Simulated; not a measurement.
## CeIn5Co, settings compared

The command:

```bash
dft run input.yaml --threads 1 --pin off --max-ram 2560MiB --backend cpu --events-out ev --progress --plain --runs-dir out
```

input.yaml:

```yaml
crystal:
  lattice:
    - [4.580953, 0.0, 0.0]
    - [0.0, 4.580953, 0.0]
    - [0.0, 0.0, 7.507148]
  atoms:
    - { symbol: Ce, position: [0.0, 0.0, 0.0] }
    - { symbol: In, position: [0.0, 0.5, 0.3103] }
    - { symbol: In, position: [0.5, 0.0, 0.3103] }
    - { symbol: In, position: [0.0, 0.5, 0.6897] }
    - { symbol: In, position: [0.5, 0.0, 0.6897] }
    - { symbol: Co, position: [0.0, 0.0, 0.5] }
    - { symbol: In, position: [0.5, 0.5, 0.0] }
  symmetry: { tolerance: 0.0003 }
kpoints:
  mp_grid: { grid: [4, 4, 3], shift: [0, 0, 0] }
magnetization:
  spin_polarized: false
scf:
  occupations: { method: fermi_dirac }
hamiltonian:
  pseudopotentials: { kind: paw }
  xc: pbe
basis:
  ecutwfc: 420
output:
  forces: true
  stress: true
  eigenvalues: true
  write_density: true
  write_potential: true
  elf: true
  volumetric_format: npy
relax:
  max_steps: 40
  cell: {}
```

Origin of the cell: a database entry, scaled a little.

The smearing width isn't typed, so it takes its default of 0.1 eV.

Output of this run (shortened):

```
Pseudopotentials: kind: paw
Pseudopotential: Ce, paw, valence charge 12, recommended cutoff 420 eV (normal), Ce.paw
Pseudopotential: In, paw, valence charge 13, recommended cutoff 420 eV (normal), In.paw
Pseudopotential: Co, paw, valence charge 17, recommended cutoff 420 eV (normal), Co.paw
Functional definition: PBE
  exchange = pbe_x(kappa = kappa, mu = beta*pi^2/3)
  correlation = pbe_c(beta = beta)
Crystal: 7 atoms, lattice volume = 157.538 Å³
Basis set: ecut = 420 eV, 3097 PW (Γ), exchange–correlation on 64×64×108 points (8 copies of the dense FFT grid, shifted against one another)
Bands: 57, of which v1, the nominal top of the filled ones, is band 47 counted from 1 (46 counted from 0)
Symmetry: 16 space group operations
Space group: P4/mmm (ITA 123), of the structure as read, at distance tolerance 1.6e-3 Å
[… 7 lines left out …]
Initial density: superposition of atomic densities (neutral atoms: chi_scale 0, normalization atom), corrected by the library's trained network
Functional: x = pbe(κ = 0.804, μ = 0.219515), c = pbe(β = 0.066725)
SCF iter   1: F=—  HF=-39692.802471 eV  Δρ=1.94e-2  dr2=8.19e-1
SCF iter   2: F=—  HF=-39692.792437 eV  Δρ=1.08e-2  dr2=2.59e-1
SCF iter   3: F=—  HF=-39692.786342 eV  Δρ=1.39e-3  dr2=4.48e-3
SCF iter   4: F=—  HF=-39692.786084 eV  Δρ=4.33e-4  dr2=4.77e-4
SCF iter   5: F=—  HF=-39692.786136 eV  Δρ=5.03e-4  dr2=6.19e-4
SCF iter   6: F=—  HF=-39692.786126 eV  Δρ=2.35e-4  dr2=1.41e-4
SCF iter   7: F=—  HF=-39692.786143 eV  Δρ=6.55e-5  dr2=1.17e-5
SCF iter   8: F=—  HF=-39692.786103 eV  Δρ=1.62e-5  dr2=9.22e-7
SCF iter   9: F=-39692.786103 eV  HF=-39692.786103 eV  Δρ=4.71e-6  dr2=7.10e-8
relax step   1: F+E_penalty+E_count = -39692.786103 eV  Δ(F+E_penalty+E_count) = +0.000e0 eV  max|allowed force component| = 2.635e-1 eV/Å  Δτ_max = 0.0000 Å  P = +2.594 GPa  Ω = 157.538 Å³ […]
relax step   2: F+E_penalty+E_count = -39692.822039 eV  Δ(F+E_penalty+E_count) = -3.594e-2 eV  max|allowed force component| = 1.427e-1 eV/Å  Δτ_max = 0.0344 Å  P = -1.277 GPa  Ω = 166.157 Å³ […]
relax step   3: F+E_penalty+E_count = -39692.839140 eV  Δ(F+E_penalty+E_count) = -1.710e-2 eV  max|allowed force component| = 5.816e-3 eV/Å  Δτ_max = 0.0115 Å  P = -0.127 GPa  Ω = 163.302 Å³ […]
relax step   4: F+E_penalty+E_count = -39692.839379 eV  Δ(F+E_penalty+E_count) = -2.391e-4 eV  max|allowed force component| = 2.831e-3 eV/Å  Δτ_max = 0.0002 Å  P = +0.014 GPa  Ω = 162.951 Å³ […]
relax step   5: F+E_penalty+E_count = -39692.841044 eV  Δ(F+E_penalty+E_count) = -1.665e-3 eV  max|allowed force component| = 2.848e-3 eV/Å  Δτ_max = 0.0000 Å  P = +0.014 GPa  Ω = 162.951 Å³  stress off target by 1.87e-2 GPa […]
SCF 5 converged in 9 iterations: F = -39692.841044 eV  dr2 = 2.73e-12
basis re-selected at this cell: Δ(F+E_penalty+E_count) = -1.665e-3 eV, ΔP = +0.000 GPa vs the last step (what re-selecting the basis moved, of the pressure what is left beyond the Pulay corre […]
SCF converged after 9 iterations
Free energy (F): -39692.841044 eV
Harris-Foulkes:  -39692.841044 eV  (|F-HF|=7.28e-12)
Internal energy: -39692.572184 eV  (E = F + TS)
E sigma→0 (E₀):  -39692.706614 eV
Entropy (-TS):   -0.268860 eV (-38.409 meV/atom)
Fermi energy:    12.009665 eV
--- Per-component energies (eV) ---
  E_band       = -369.227232
  E_kinetic    = 2040.113759
  E_local      = -9975.490970  (includes V_loc(G=0)·N_el)
  E_nonlocal   = 2248.771462
  E_hartree    = 4118.904116
  E_xc         = -1461.651871
  E_vxc        = -953.153268  (∫ρ·V_xc dr)
  E_paw        = -27765.824384  (= ΣΔE_a)
  E_vpaw       = -1967.276614  (= ΣTr[D̂ρ^β])
  E_aug_tail   = 0.000199  (compensation charges beyond the density's cutoff)
  E_ewald      = -8897.394495
  E_smearing   = -0.268860  (= −TS)
  Σ components = -39692.841044   (vs F -39692.841044, Δ=0.00e0)
--- Forces (eV/Å), atoms counted from 1 ---
  atom   1  Ce    -0.000000    -0.000000     0.000000
  atom   2  In     0.000000     0.000000     0.002848
  atom   3  In     0.000000     0.000000     0.002848
  atom   4  In     0.000000     0.000000    -0.002848
  atom   5  In     0.000000     0.000000    -0.002848
  atom   6  Co     0.000000     0.000000     0.000000
  atom   7  In     0.000000     0.000000     0.000000
  max |Σ_I F_I| component: 3.47e-17 eV/Å
--- Stress (GPa, compression-positive) ---
        0.018732       0.000000       0.000000
        0.000000       0.018732       0.000000
        0.000000       0.000000       0.005020
  P = ⅓ Tr σ = 0.0142 GPa (0.142 kbar)
--- Relaxed structure (4 steps of the walk, 4 accepted, 1 SCFs on fresh bases) ---
  F+E_penalty+E_count = -39692.841044 eV   max|allowed force component| = 2.848e-3 eV/Å   (the final SCF, on the basis selected at the relaxed cell)
  cell:  # Å, volume = 162.9510 Å³
    - [4.652229, 0.0, 0.0]
    - [0.0, 4.652229, 0.0]
    - [0.0, 0.0, 7.528956]
  atoms:
    - { symbol: Ce, position: [0.0, 0.0, -1.320e-19] }
    - { symbol: In, position: [0.0, 0.5, 0.307272] }
    - { symbol: In, position: [0.5, 0.0, 0.307272] }
    - { symbol: In, position: [0.0, 0.5, 0.692728] }
    - { symbol: In, position: [0.5, 0.0, 0.692728] }
    - { symbol: Co, position: [0.0, 0.0, 0.500000] }
    - { symbol: In, position: [0.5, 0.5, -1.320e-19] }
```

The same input was run again with these changes:

1. `hamiltonian.dispersion` default → d4; `relax.f_tol` default → 0.1; `relax.max_displacement` default → 0.1; `accuracy` default → high
2. `hamiltonian.xc` pbe → revpbe; `basis.ecutwfc` 420 → "18.4 Ry"
3. `scf.lower_state_search` default → light; `scf.convergence.dr2_threshold` default → 1.0e-09

```json
{"run": "base", "end": "converged", "SCF iterations": "41", "volume (Å³/atom)": "23.28", "max force component (eV/Å)": "0.003", "moment (μB)": "–", "ΔE(σ→0) (meV/atom)": "0"}
{"run": "1", "end": "converged", "SCF iterations": "41", "volume (Å³/atom)": "22.42", "max force component (eV/Å)": "0.003", "moment (μB)": "–", "ΔE(σ→0) (meV/atom)": "–"}
{"run": "2", "end": "relaxation steps ran out", "SCF iterations": "333", "volume (Å³/atom)": "–", "max force component (eV/Å)": "–", "moment (μB)": "–", "ΔE(σ→0) (meV/atom)": "–"}
{"run": "3", "end": "converged", "SCF iterations": "49", "volume (Å³/atom)": "23.28", "max force component (eV/Å)": "0.003", "moment (μB)": "–", "ΔE(σ→0) (meV/atom)": "0.00"}
```

Energies are compared only where functional, datasets, charge and starting cell are the same.

Caveats of the base run: f shells without a U or exact exchange are poorly placed; no spin polarisation, so a magnetic state may lie lower; no spin-orbit coupling, though heavy elements are present; the k mesh is coarse if the cell is a metal; the relaxation held the start's symmetry, so the end may be a saddle point.

Time of the base run: 53 s on 1 thread of Arm Neoverse V1, on a shared host, peak memory 0.49 GiB, from the program's own first density.
